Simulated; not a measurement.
# TiRu: the cell at several levels of theory, part 2 of 2

Plane waves. Earlier steps stand in the parts before.

### 3 Relaxing with r2SCAN

It starts from the cell of step 2.

Contents of input.yaml:

```yaml
crystal:
  lattice:
    - [3.081338896, 0.0, 0.0]
    - [0.0, 3.081338896, 0.0]
    - [0.0, 0.0, 3.081338896]
  atoms:
    - { symbol: Ti, position: [0.5, 0.5, 0.5] }
    - { symbol: Ru, position: [0.0, 0.0, 0.0] }
kpoints:
  mp_grid: { grid: [8, 8, 8] }
hamiltonian:
  xc: r2scan
scf:
  occupations: { method: fermi_dirac, width: 0.02 }
relax:
  f_tol: 0.005
  cell: {}
```

On the command line:

```sh
> dft run input.yaml --threads 1 --pin off --max-ram 2304MiB --backend cpu --events-out ev --progress --plain --runs-dir out
```

Log:

```text
Warning: RAYON_NUM_THREADS=1 ignored (pool sized by the plan → 1); use --threads N
Engine: dft, aarch64-unknown-linux-gnu
Pseudopotentials: kind: paw
Pseudopotential: Ti, paw, valence charge 12, recommended cutoff 500 eV (meta_gga), Ti.paw
Pseudopotential: Ru, paw, valence charge 16, recommended cutoff 500 eV (meta_gga), Ru.paw
Functional definition: r2SCAN
  parameter k0 = 0.174
  parameter k1 = 0.065
  parameter a1 = 4.9479
  exchange = r2scan_x(k0 = k0, k1 = k1, a1 = a1)
  correlation = r2scan_c
Crystal: 2 atoms, lattice volume = 29.256 Å³
Basis set: ecut = 500 eV, 739 PW (Γ), exchange–correlation on 96×96×96 points (64 copies of the dense FFT grid, shifted against one another)
Bands: 18, of which v1, the nominal top of the filled ones, is band 14 counted from 1 (13 counted from 0)
Symmetry: 48 space group operations
Space group: Pm-3m (ITA 221), of the structure as read, at distance tolerance 3.1e-5 Å
k-points: 35 of 512
Non-local potential: Ti, projectors of the file, l = 0: 3, l = 1: 2, l = 2: 3, l = 3: 1
Non-local potential: Ru, projectors of the file, l = 0: 3, l = 1: 2, l = 2: 2, l = 3: 1
PAW form: soft (Blöchl's): semilocal exchange-correlation on the pseudo side does not see the compensation charge
PAW frozen core: Ti, regenerated for the run's functional (the file was generated under x = pbe(κ = 0.804, μ = 0.2195149727645171), c = pbe(β = 0.06672455060314922))
PAW frozen core: Ru, regenerated for the run's functional (the file was generated under x = pbe(κ = 0.804, μ = 0.2195149727645171), c = pbe(β = 0.06672455060314922))
PAW one-centre angular grid: Ti, 590 points (default); XC on 160 Gauss nodes
PAW one-centre angular grid: Ru, 590 points (default); XC on 160 Gauss nodes
Initial density: superposition of atomic densities (neutral atoms: chi_scale 0, normalization atom), corrected by the library's trained network
Initial wavefunctions: pseudopotential atomic-orbital guess
Functional: x = r2scan, c = r2scan; τ floored in thin density (d = 2e-4 eV/Å³)
SCF iter   1: F=—  HF=-8396.754801 eV  |F-HF|=—  |Δ(HF+E_count)|=         —  Δρ=2.07e-2  dr2=1.69e-1  dr2_τ=3.06e-2  ethr=1.77e-3  ⟨swp⟩=4.9  Hψ=2567  notcnv=0
preconditioner: auto → none  [insulator: Δε(μ)=0.299 eV  Ē_g=4.821 eV  σ=0.020 eV  W_gap=0.64  n_scr=6 (ndim 8)  ℏωp=23.8 eV  f_vac=0.000  D(μ)=1.16/eV (n_scr^D=6)  ε∞_Penn≈25.3]
SCF iter   2: F=—  HF=-8396.927950 eV  |F-HF|=—  |Δ(HF+E_count)|=   1.73e-1  Δρ=5.90e-2  dr2=1.69e0  dr2_τ=9.93e-2  ethr=6.02e-4  ⟨swp⟩=2.3  Hψ=1379  notcnv=0  defer=1  recentre
SCF iter   3: F=—  HF=-8396.769285 eV  |F-HF|=—  |Δ(HF+E_count)|=   1.59e-1  Δρ=1.07e-2  dr2=4.26e-2  dr2_τ=9.31e-4  ethr=6.02e-4  ⟨swp⟩=2.5  Hψ=1114  notcnv=0  defer=1
SCF iter   4: F=—  HF=-8396.764289 eV  |F-HF|=—  |Δ(HF+E_count)|=   5.00e-3  Δρ=3.06e-3  dr2=1.50e-3  dr2_τ=1.82e-4  ethr=1.52e-4  ⟨swp⟩=2.0  Hψ=973  notcnv=0  defer=1
SCF iter   5: F=—  HF=-8396.764466 eV  |F-HF|=—  |Δ(HF+E_count)|=   1.77e-4  Δρ=8.71e-4  dr2=1.69e-4  dr2_τ=1.53e-5  ethr=5.36e-6  ⟨swp⟩=2.2  Hψ=927  notcnv=0  defer=1
SCF iter   6: F=—  HF=-8396.764487 eV  |F-HF|=—  |Δ(HF+E_count)|=   2.16e-5  Δρ=4.42e-4  dr2=9.28e-5  dr2_τ=3.24e-6  ethr=6.05e-7  ⟨swp⟩=2.3  Hψ=810  notcnv=0  defer=1
SCF iter   7: F=—  HF=-8396.764489 eV  |F-HF|=—  |Δ(HF+E_count)|=   1.63e-6  Δρ=4.57e-5  dr2=4.06e-7  dr2_τ=7.02e-8  ethr=3.32e-7  ⟨swp⟩=2.0  Hψ=695  notcnv=0  defer=1
SCF iter   8: F=-8396.764489 eV  HF=-8396.764489 eV  |F-HF|=4.90e-8  |Δ(HF+E_count)|=   2.38e-8  Δρ=1.21e-5  dr2=5.27e-8  dr2_τ=2.89e-9  ethr=3.57e-10  ⟨swp⟩=4.1  Hψ=2237  notcnv=0
SCF 1 converged in 8 iterations: F = -8396.764489 eV  dr2 = 5.27e-8
relax step   1: F+E_penalty+E_count = -8396.76448906 eV  Δ(F+E_penalty+E_count) = +0.000e0 eV  max|allowed force component| = 9.006e-30 eV/Å  Δτ_max = 0.0000 Å  P = -3.420 GPa  Ω = 29.256 Å³  (8 SCF iters, dr2 threshold 1.00e-7 eV, accepted)
Crystal: 2 atoms, lattice volume = 28.392 Å³
Initial density: handed on by an earlier stage of this run
Initial wavefunctions: those handed on with the density
iter 1 solved again at ethr=1.31e-4 eV; its pass at ethr=3.10e-3 eV (dr2=3.66e-2 eV) is discarded
SCF iter   1: F=—  HF=-8396.731888 eV  |F-HF|=—  |Δ(HF+E_count)|=         —  Δρ=8.53e-3  dr2=3.50e-2  dr2_τ=2.59e-2  ethr=1.31e-4  ⟨swp⟩=1.0  Hψ=3703  notcnv=0
automatic band count: iteration 1 solves 17 bands in place of 18: the levels show a gap, and the empty bands left out lie too high to hold charge; the band table lists the bands solved (type scf.n_extra_bands for more)
preconditioner: auto → none  [insulator: Δε(μ)=0.161 eV  Ē_g=4.504 eV  σ=0.020 eV  W_gap=0.63  n_scr=6 (ndim 8)  ℏωp=24.1 eV  f_vac=0.000  D(μ)=1.11/eV (n_scr^D=6)  ε∞_Penn≈29.7]
SCF iter   2: F=—  HF=-8396.803402 eV  |F-HF|=—  |Δ(HF+E_count)|=   7.15e-2  Δρ=2.68e-2  dr2=3.37e-1  dr2_τ=2.23e-2  ethr=1.25e-4  ⟨swp⟩=2.3  Hψ=1138  notcnv=0  recentre
SCF iter   3: F=—  HF=-8396.764980 eV  |F-HF|=—  |Δ(HF+E_count)|=   3.84e-2  Δρ=1.06e-3  dr2=1.17e-4  dr2_τ=3.39e-5  ethr=1.25e-4  ⟨swp⟩=2.1  Hψ=1040  notcnv=0
SCF iter   4: F=—  HF=-8396.765109 eV  |F-HF|=—  |Δ(HF+E_count)|=   1.30e-4  Δρ=6.63e-4  dr2=1.23e-4  dr2_τ=1.54e-5  ethr=4.18e-7  ⟨swp⟩=2.1  Hψ=1116  notcnv=0
SCF iter   5: F=—  HF=-8396.765138 eV  |F-HF|=—  |Δ(HF+E_count)|=   2.88e-5  Δρ=9.62e-5  dr2=1.51e-6  dr2_τ=4.04e-7  ethr=4.18e-7  ⟨swp⟩=2.1  Hψ=716  notcnv=0
SCF iter   6: F=—  HF=-8396.765139 eV  |F-HF|=—  |Δ(HF+E_count)|=   1.25e-6  Δρ=3.90e-5  dr2=6.53e-7  dr2_τ=3.50e-8  ethr=7.14e-10  ⟨swp⟩=4.1  Hψ=2207  notcnv=0
SCF iter   7: F=-8396.765139 eV  HF=-8396.765139 eV  |F-HF|=1.14e-9  |Δ(HF+E_count)|=   5.11e-8  Δρ=2.70e-6  dr2=9.06e-10  dr2_τ=3.29e-10  ethr=7.14e-10  ⟨swp⟩=3.0  Hψ=2208  notcnv=0
SCF 2 converged in 7 iterations: F = -8396.765139 eV  dr2 = 9.06e-10
relax step   2: F+E_penalty+E_count = -8396.76513928 eV  Δ(F+E_penalty+E_count) = -6.502e-4 eV  max|allowed force component| = 1.709e-29 eV/Å  Δτ_max = 0.0000 Å  P = +3.562 GPa  Ω = 28.392 Å³  energy of the carried Pulay correction = +5.333e-4 eV  (7 SCF iters, dr2 threshold 2.00e-7 eV, accepted)
Crystal: 2 atoms, lattice volume = 28.826 Å³
iter 1 solved again at ethr=3.26e-5 eV; its pass at ethr=3.10e-3 eV (dr2=9.11e-3 eV) is discarded
SCF iter   1: F=—  HF=-8396.760596 eV  |F-HF|=—  |Δ(HF+E_count)|=         —  Δρ=4.38e-3  dr2=9.30e-3  dr2_τ=6.77e-3  ethr=3.26e-5  ⟨swp⟩=1.0  Hψ=3674  notcnv=0
automatic band count: iteration 1 solves 17 bands in place of 18: the levels show a gap, and the empty bands left out lie too high to hold charge; the band table lists the bands solved (type scf.n_extra_bands for more)
preconditioner: auto → none  [insulator: Δε(μ)=0.195 eV  Ē_g=4.450 eV  σ=0.020 eV  W_gap=0.63  n_scr=6 (ndim 8)  ℏωp=24.0 eV  f_vac=0.000  D(μ)=1.11/eV (n_scr^D=6)  ε∞_Penn≈30.0]
SCF iter   2: F=—  HF=-8396.780079 eV  |F-HF|=—  |Δ(HF+E_count)|=   1.95e-2  Δρ=1.44e-2  dr2=1.00e-1  dr2_τ=6.47e-3  ethr=3.26e-5  ⟨swp⟩=2.1  Hψ=1145  notcnv=0  recentre
SCF iter   3: F=—  HF=-8396.769477 eV  |F-HF|=—  |Δ(HF+E_count)|=   1.06e-2  Δρ=5.88e-4  dr2=5.79e-5  dr2_τ=8.18e-6  ethr=3.26e-5  ⟨swp⟩=2.1  Hψ=955  notcnv=0
SCF iter   4: F=—  HF=-8396.769495 eV  |F-HF|=—  |Δ(HF+E_count)|=   1.83e-5  Δρ=3.70e-4  dr2=1.45e-5  dr2_τ=4.38e-6  ethr=2.07e-7  ⟨swp⟩=2.2  Hψ=995  notcnv=0
SCF iter   5: F=—  HF=-8396.769515 eV  |F-HF|=—  |Δ(HF+E_count)|=   2.02e-5  Δρ=7.81e-5  dr2=1.48e-6  dr2_τ=2.66e-7  ethr=5.19e-8  ⟨swp⟩=2.0  Hψ=1009  notcnv=0
SCF iter   6: F=-8396.769515 eV  HF=-8396.769515 eV  |F-HF|=6.42e-8  |Δ(HF+E_count)|=   3.46e-7  Δρ=1.82e-5  dr2=9.22e-8  dr2_τ=1.28e-8  ethr=7.14e-10  ⟨swp⟩=4.0  Hψ=2196  notcnv=0
SCF 3 converged in 6 iterations: F = -8396.769515 eV  dr2 = 9.22e-8
relax step   3: F+E_penalty+E_count = -8396.76951505 eV  Δ(F+E_penalty+E_count) = -4.376e-3 eV  max|allowed force component| = 2.367e-30 eV/Å  Δτ_max = 0.0000 Å  P = -0.087 GPa  Ω = 28.826 Å³  energy of the carried Pulay correction = +2.632e-4 eV  (6 SCF iters, dr2 threshold 2.00e-7 eV, accepted)
Crystal: 2 atoms, lattice volume = 28.816 Å³
iter 1 solved again at ethr=1.59e-8 eV; its pass at ethr=3.10e-3 eV (dr2=4.45e-6 eV) is discarded
SCF iter   1: F=—  HF=-8396.769519 eV  |F-HF|=—  |Δ(HF+E_count)|=         —  Δρ=9.24e-5  dr2=4.27e-6  dr2_τ=3.99e-6  ethr=1.59e-8  ⟨swp⟩=2.5  Hψ=3313  notcnv=0
automatic band count: iteration 1 solves 17 bands in place of 18: the levels show a gap, and the empty bands left out lie too high to hold charge; the band table lists the bands solved (type scf.n_extra_bands for more)
preconditioner: auto → none  [insulator: Δε(μ)=0.195 eV  Ē_g=4.446 eV  σ=0.020 eV  W_gap=0.63  n_scr=6 (ndim 8)  ℏωp=24.0 eV  f_vac=0.000  D(μ)=1.11/eV (n_scr^D=6)  ε∞_Penn≈30.0]
SCF iter   2: F=—  HF=-8396.769529 eV  |F-HF|=—  |Δ(HF+E_count)|=   1.04e-5  Δρ=3.10e-4  dr2=4.61e-5  dr2_τ=2.97e-6  ethr=1.52e-8  ⟨swp⟩=2.0  Hψ=1023  notcnv=0  recentre
SCF iter   3: F=—  HF=-8396.769524 eV  |F-HF|=—  |Δ(HF+E_count)|=   4.97e-6  Δρ=1.49e-5  dr2=3.00e-8  dr2_τ=5.19e-9  ethr=1.52e-8  ⟨swp⟩=2.0  Hψ=810  notcnv=0
SCF iter   4: F=-8396.769525 eV  HF=-8396.769525 eV  |F-HF|=1.31e-9  |Δ(HF+E_count)|=   8.67e-9  Δρ=6.24e-6  dr2=7.44e-9  dr2_τ=1.68e-9  ethr=6.76e-11  ⟨swp⟩=4.0  Hψ=2187  notcnv=0
SCF 4 converged in 4 iterations: F = -8396.769525 eV  dr2 = 7.44e-9
relax step   4: F+E_penalty+E_count = -8396.76952450 eV  Δ(F+E_penalty+E_count) = -9.457e-6 eV  max|allowed force component| = 6.048e-30 eV/Å  Δτ_max = 0.0000 Å  P = -0.002 GPa  Ω = 28.816 Å³  energy of the carried Pulay correction = +2.697e-4 eV  (4 SCF iters, dr2 threshold 1.89e-8 eV, accepted)
Initial wavefunctions: pseudopotential atomic-orbital guess (no wavefunctions were taken with the density)
iter 1 solved again at ethr=4.57e-9 eV; its pass at ethr=3.10e-3 eV (dr2=1.28e-6 eV) is discarded
SCF iter   1: F=—  HF=-8396.769285 eV  |F-HF|=—  |Δ(HF+E_count)|=         —  Δρ=4.00e-5  dr2=6.36e-8  dr2_τ=6.34e-7  ethr=4.57e-9  ⟨swp⟩=3.0  Hψ=4566  notcnv=0
preconditioner: auto → none  [insulator: Δε(μ)=0.195 eV  Ē_g=4.746 eV  σ=0.020 eV  W_gap=0.63  n_scr=6 (ndim 8)  ℏωp=24.0 eV  f_vac=0.000  D(μ)=1.11/eV (n_scr^D=6)  ε∞_Penn≈26.5]
SCF iter   2: F=—  HF=-8396.769285 eV  |F-HF|=—  |Δ(HF+E_count)|=   9.63e-8  Δρ=1.94e-5  dr2=1.66e-8  dr2_τ=1.40e-8  ethr=2.27e-10  ⟨swp⟩=2.3  Hψ=1070  notcnv=0
SCF iter   3: F=—  HF=-8396.769285 eV  |F-HF|=—  |Δ(HF+E_count)|=   2.52e-8  Δρ=4.96e-6  dr2=7.96e-9  dr2_τ=4.45e-10  ethr=5.91e-11  ⟨swp⟩=2.8  Hψ=1063  notcnv=0
SCF iter   4: F=—  HF=-8396.769285 eV  |F-HF|=—  |Δ(HF+E_count)|=  6.18e-11  Δρ=5.47e-6  dr2=1.40e-8  dr2_τ=9.68e-10  ethr=2.84e-11  ⟨swp⟩=2.0  Hψ=929  notcnv=0
SCF iter   5: F=—  HF=-8396.769285 eV  |F-HF|=—  |Δ(HF+E_count)|=   1.30e-9  Δρ=1.98e-6  dr2=1.60e-9  dr2_τ=4.67e-11  ethr=2.84e-11  ⟨swp⟩=1.8  Hψ=663  notcnv=0
SCF iter   6: F=-8396.769285 eV  HF=-8396.769285 eV  |F-HF|=5.46e-12  |Δ(HF+E_count)|=  7.28e-11  Δρ=2.01e-7  dr2=1.06e-11  dr2_τ=3.50e-12  ethr=1.00e-12  ⟨swp⟩=4.6  Hψ=2946  notcnv=0
SCF 5 converged in 6 iterations: F = -8396.769285 eV  dr2 = 1.06e-11
relax step   5: F+E_penalty+E_count = -8396.76928489 eV  Δ(F+E_penalty+E_count) = +2.396e-4 eV  max|allowed force component| = 1.578e-30 eV/Å  Δτ_max = 0.0000 Å  P = -0.009 GPa  Ω = 28.816 Å³  stress off target by 9.03e-3 GPa  SCF on the basis re-selected at this cell (its energy is not comparable with the rows above)  (6 SCF iters)
basis re-selected at this cell: Δ(F+E_penalty+E_count) = +2.396e-4 eV, ΔP = -0.007 GPa vs the last step (what re-selecting the basis moved, of the pressure what is left beyond the Pulay correction that the steps carried, after the strain that the cell walked since its last selection, with what the two solves' SCF thresholds leave and, on support functions, any second-order correction that the steps lacked; it is no measure of the basis error at this ecutwfc). This SCF's stress stands 9.03e-3 GPa from its target on what of the cell is left free (relax.cell.stress_tol is 5.00e-2 GPa) and its largest allowed force component is 1.58e-30 eV/Å (relax.f_tol is 5.00e-3 eV/Å): within both
SCF converged after 6 iterations
Free energy (F): -8396.769285 eV
Harris-Foulkes:  -8396.769285 eV  (|F-HF|=5.46e-12)
Internal energy: -8396.768014 eV  (E = F + TS)
E sigma→0 (E₀):  -8396.768649 eV
Entropy (-TS):   -0.001271 eV (-0.636 meV/atom)
Fermi energy:    19.426424 eV
--- Per-component energies (eV) ---
  E_band       = -238.207723
  E_kinetic    = 789.008819
  E_local      = -2068.670695  (includes V_loc(G=0)·N_el)
  E_nonlocal   = 348.419795
  E_hartree    = 737.435314
  E_xc         = -278.681810
  E_vxc        = -402.022562  (∫ρ·V_xc dr)
  E_paw        = -4535.254895  (= ΣΔE_a)
  E_vpaw       = -407.928042  (= ΣTr[D̂ρ^β])
  E_aug_tail   = 0.000162  (compensation charges beyond the density's cutoff)
  E_vtau       = 28.114185  (kinetic-family band-sum trace: ∫τ·v_τ [+ j·A + Jᵃ·Aᵃ] dr)
  E_ewald      = -3388.460292
  E_core_change = -0.564413  (= ΣΔE_core)
  E_smearing   = -0.001271  (= −TS)
  E_closure    = 0.000000  (closes the sum)
  Σ components = -8396.769285   (vs F -8396.769285, Δ=0.00e0)
--- Forces (eV/Å), atoms counted from 1 ---
  atom   1  Ti     0.00000000    -0.00000000    -0.00000000
  atom   2  Ru    -0.00000000     0.00000000    -0.00000000
  max |Σ_I F_I| component: 3.16e-30 eV/Å
--- Stress (GPa, compression-positive) ---
       -0.009033       0.000000       0.000000
        0.000000      -0.009033      -0.000000
        0.000000      -0.000000      -0.009033
  P = ⅓ Tr σ = -0.0090 GPa (-0.090 kbar)
--- Relaxed structure (4 steps of the walk, 4 accepted, 1 SCFs on fresh bases) ---
  F+E_penalty+E_count = -8396.76928489 eV   max|allowed force component| = 1.578e-30 eV/Å   (the final SCF, on the basis selected at the relaxed cell)
  cell:  # Å, volume = 28.8160 Å³
    - [3.0658035373339096, 1.925929944387236e-34, -6.419766481290786e-35]
    - [-6.419766481290785e-35, 3.0658035373339096, -3.209883240645393e-35]
    - [-6.419766481290786e-35, -6.419766481290786e-35, 3.0658035373339096]
  atoms:
    - { symbol: Ti, position: [0.5, 0.5, 0.5] }
    - { symbol: Ru, position: [-3.9064389081533366e-36, -8.952255831101088e-37, 3.906438908114255e-36] }
```

It took 12 s on 1 thread of an Arm CPU, shared host; peak memory 0.37 GiB.

Step by step:

```
step  energy change (meV/atom)  largest force (eV/Å)  pressure (GPa)  volume (Å³/atom)
   1                       0.0                0.0000           -3.42            14.628
   2                      -0.3                0.0000            3.56            14.196
   3                      -2.5                0.0000           -0.09            14.413
   4                      -2.5                0.0000            0.00            14.408
   5                      -2.4                0.0000           -0.01            14.408
```

Step 5 solves the same cell on a plane-wave basis chosen anew, so the energy can jump there without a move.

The table lists every geometry solved, with passes on a fresh basis, whose energies don't compare exactly with the rows above.

|  | before | after | change |
| --- | --- | --- | --- |
| a (Å) | 3.081 | 3.066 | -0.50 % |
| volume (Å³/atom) | 14.628 | 14.408 | -1.50 % |
| shortest distance (Å) | 2.669 | 2.655 | -0.50 % |
| space group | Pm-3m | Pm-3m | same |

### 4 All levels compared

The summary covers parts 1 to 2.

```
 level  a (Å)  volume (Å³/atom)  space group  SCF geometries
   PBE  3.081            14.628        Pm-3m               6
r2SCAN  3.066            14.408        Pm-3m               5
```

In words: From the start to the first minimum the volume moved by +1.4 %. r2SCAN gives the smallest cell and PBE the largest; they differ by 1.5 % in volume, a mean of 0.5 % in length.
